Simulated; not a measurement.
**AlAs under changes of volume**

One of the cells (22.675 Å³/atom); the others are scaled copies at fixed shape and fractional positions:

```xyz
2
Lattice="0.0000 2.8304 2.8304 2.8304 0.0000 2.8304 2.8304 2.8304 0.0000" Properties=species:S:1:pos:R:3 pbc="T T T"
As    4.2456    4.2456    4.2456
Al    0.0000    0.0000    0.0000
```

- Program: an electronic-structure code
- Functional: revPBE
- Dispersion: D3(BJ)
- Potentials or basis: built-in PAW
- Cutoff: 420 eV (not typed: the program's choice for these potentials)
- k mesh: 8 × 8 × 8
- Occupations: fermi-dirac, width 0.05 eV
- Spin: no spin polarisation

| volume (Å³/atom) | energy over the lowest point (meV/atom) | pressure (GPa) | gap on the mesh (eV) |
| --- | --- | --- | --- |
| 21.314 | ? | ? | ? |
| 21.768 | 3.74 | 2.2 | 1.42 |
| 22.221 | 0.00 | 0.5 | 1.46 |
| 22.675 | 0.78 | -1.0 | 1.50 |
| 23.128 | 5.63 | -2.4 | 1.53 |
| 23.582 | 14.14 | -3.6 | 1.57 |
| 24.035 | 25.94 | -4.7 | 1.60 |

Problem. What does the run at 21.314 Å³/atom give?

Solution. Energy over the lowest point 12.52 meV/atom; pressure 4.1 GPa; gap on the mesh 1.38 eV.

Worked out: A Birch-Murnaghan fit of order 3 (a polynomial in V^(-2/3)) to the other rows has its minimum at 22.36 Å³/atom with B0 = V·E''(V) = 76 GPa and B' = 4.2. It gives 12.52 meV/atom at 21.314 Å³/atom, against the run's 12.52, and -dE/dV = 4.1 GPa, against 4.1. A straight line through the other rows of the gap, of slope 1.82 eV per unit of ln V, extrapolates to 1.38 eV, against the run's 1.38.

Energies are extrapolated to zero smearing.

Caveats: the PAW data sets come from PBE, with cores solved anew for the run's functional, which leaves a small shift of forces and pressure.

A mesh can miss the band edges. Spin-orbit coupling on As is left out.

Time and hardware: 7 timed runs behind this (revPBE+D3(BJ) single point; inputs of 2 atoms) took 2.9 to 3.7 s of wall time each (median 3.1 s), on 2 threads of Intel Xeon at 2.5 GHz (Skylake/Cascade Lake). Launch command: `dft run input.yaml --threads 2 --pin off --max-ram 5120MiB --backend cpu --events-out ev --progress --plain --runs-dir out`. The hosts were shared, and the program was a development build.
